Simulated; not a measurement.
A (001) slab of GaAs (P6_3mc (No. 186)), 8 planes, outer planes Ga (top) and As (bottom), with 8 atoms (Ga4As4) in a surface cell of A = 14.199 Å², as cut from the bulk:

```
CELL_PARAMETERS angstrom
4.04920 0.00000 0.00000
-2.02460 3.50671 0.00000
0.00000 0.00000 25.84905
ATOMIC_POSITIONS crystal
As 0.33333 0.66667 0.29015
Ga 0.66667 0.33333 0.32263
As 0.66667 0.33333 0.41922
Ga 0.33333 0.66667 0.45170
As 0.33333 0.66667 0.54830
Ga 0.66667 0.33333 0.58078
As 0.66667 0.33333 0.67737
Ga 0.33333 0.66667 0.70985
```

These are results of DFT PBE, scalar-relativistic, plane waves, PAW, not measurements. Cutoff 420 eV; k points 9×9×1 on the computed 8-atom cell (Γ-centred); Gaussian smearing, width 0.05 eV; no spin polarisation. The cell repeats along c with a dipole correction in the vacuum.

Against the same 8 atoms in the bulk, the slab as cut lies 2.036 eV higher and the relaxed slab 1.977 eV higher.

(1) Work out the surface energy before and after relaxation.

(2) What is the ideal work of this cut, per area?

Answers

(1) The slab has two faces, so γ = (E_slab − N·E_bulk)/(2A), the mean of both. As cut: 2.036/(2 × 14.199) = 0.0717 eV/Å², and 1 eV/Å² = 16.02 J/m², so γ = 1.15 J/m². Relaxed: 1.977/(2 × 14.199) = 0.0696 eV/Å² = 1.12 J/m². Relaxation recovers 3 % of the cost of cutting.

(2) Griffith's ideal work is 2γ: 2.30 J/m² if the new faces stay rigid, 2.23 J/m² if they relax. Other cuts parallel to this plane can cost less. One thickness was run, 8 planes, so γ can still shift with it.

The reference crystal is the wurtzite form of GaAs, which isn't its usual structure.

Wall time of the runs, where recorded: PBE single point (8 atoms), 50 s; PBE cell relaxation (4 atoms), 1.7 min; PBE relaxation (8 atoms), 3.2 min. They ran on one thread of Arm Neoverse V1. Launch command: `dft run input.yaml --threads 1 --pin off --max-ram 2560MiB --backend cpu --events-out ev --progress --plain --runs-dir out`. Each time covers all that its run computed. The hosts were shared with other jobs. The program was a development build.
